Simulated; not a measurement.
# In2Au: the effect of functional

In2Au:

```
CELL_PARAMETERS angstrom
0.00000 3.25100 3.25100
3.25100 0.00000 3.25100
3.25100 3.25100 0.00000
ATOMIC_POSITIONS crystal
Au 0.00000 0.00000 0.00000
In 0.75000 0.75000 0.75000
In 0.25000 0.25000 0.25000
```

Alike in all runs:

```yaml
Program: an electronic-structure code
Task: band structure
Potentials_or_basis: built-in PAW
k_mesh: 4 × 4 × 4
Occupations: fermi-dirac, width 0.05 eV
Spin: no spin polarisation
```

```tsv
functional	cutoff	pressure (GPa)
LDA	420 eV (not typed: the program's choice for these potentials)	?
PBEsol	420 eV (not typed: the program's choice for these potentials)	1.2
r2SCAN	500 eV (not typed: the program's choice for these potentials)	2.7
```

Question: What does the run with functional LDA give?

Answer: Pressure -1.2 GPa.

Caveats: all runs use coarse meshes; the PAW data sets come from PBE, with cores solved anew for the run's functional, which leaves a small shift of forces and pressure.

Runs at the PBE level aren't shown here.

Wall time of the runs with 3 atoms in the input: PBEsol band structure, 4.2 s; LDA band structure, 6.6 s; r2SCAN band structure, 8.2 s. They ran on 2 threads of Arm Neoverse V2. The times give a sense of scale, and aren't a controlled comparison. The hosts were shared with other jobs. The program was a development build.
